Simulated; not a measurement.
Wanted: the native input for a run.

| Item | Value |
| --- | --- |
| Task | relaxation of cell and atoms |
| Functional | RPBE |
| Dispersion | D3(BJ) |
| Potentials or basis | all-electron LAPW, scalar-relativistic |
| Basis error allowed | 0.001 eV/atom |
| k mesh | 7 × 7 × 7 |
| Occupations | fermi-dirac, width 0.05 eV |
| Spin | no spin polarisation |

LaTe:

```
La Te
1.0
     0.00000    3.21800    3.21800
     3.21800    0.00000    3.21800
     3.21800    3.21800    0.00000
La Te
1 1
Cartesian
  0.0000 0.0000 0.0000
  3.2180 3.2180 3.2180
```

One way to write it, as run:

input.yaml

```yaml
crystal:
  lattice:
    - [0.0, 3.218, 3.218]
    - [3.218, 0.0, 3.218]
    - [3.218, 3.218, 0.0]
  atoms:
    - { symbol: La, position: [0.0, 0.0, 0.0] }
    - { symbol: Te, position: [0.5, 0.5, 0.5] }
kpoints:
  mp_grid: { grid: [7, 7, 7] }
scf:
  occupations: { method: fermi_dirac, width: 0.05 }
hamiltonian:
  xc: rpbe
  dispersion: d3bj
  pseudopotentials: { kind: all_electron, lapw: { basis_error: 0.001 } }
output:
  forces: true
  stress: true
relax:
  f_tol: 0.005
  max_steps: 60
  cell: {}
```

Potentials or basis: all-electron LAPW, scalar-relativistic.

The run is started by

```bash
$ dft run input.yaml --threads 2 --pin off --max-ram 6144MiB --backend cpu --events-out ev --progress --plain --runs-dir out
```

It gave:

- Relaxed volume: 26.03 Å³/atom
- Relaxed cell: a = 4.191 Å, b = 4.191 Å, c = 4.191 Å, α = 60.00°, β = 60.00°, γ = 60.00°
- Space group after relaxing (to 0.05 Å): Fm-3m (No. 225)
- Energy gained by relaxing: 452.9 meV/atom
- Ionic steps: 7
- Pressure after relaxing: 0.0 GPa

Caveat: the volume moved by over 15 %; the volume moved by -22 % from the deposited cell, more than functionals usually miss.

It took 13 s on 2 threads of Intel(R) Xeon(R) Platinum 8488C (Sapphire Rapids), on a shared host, peak memory 0.35 GiB.
